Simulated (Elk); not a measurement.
## MgO: equation of state with LDA

Crystal: MgO.

```xyz
2
Lattice="0.0000 2.0970 2.0970 2.0970 0.0000 2.0970 2.0970 2.0970 0.0000" Properties=species:S:1:pos:R:3 pbc="T T T"
Mg    0.0000    0.0000    0.0000
O     2.0970    2.0970    2.0970
```

The cell is a database's computed one.

```
Program             : Elk 11.2.3 (patched build)
Task                : equation of state
Functional          : LDA
Potentials or basis : APW+lo converged
rgkmax              : 10
k mesh              : 11 × 11 × 11
Occupations         : fermi-dirac, width 0.05 eV
Spin                : no spin polarisation
```

* Equilibrium volume: 9.01 Å³/atom
* Bulk modulus: 172 GPa
* Pressure derivative of the bulk modulus: 4.1

Energy against volume, from the lowest point:
```tsv
volume (Å³/atom)	energy (meV/atom)
8.668	7.20
8.853	1.39
9.037	0.00
9.221	2.61
9.406	8.82
9.590	18.25
9.775	30.61
```

All runs of the series together: 8 min on 2 threads of Arm Neoverse N1 (shared host).
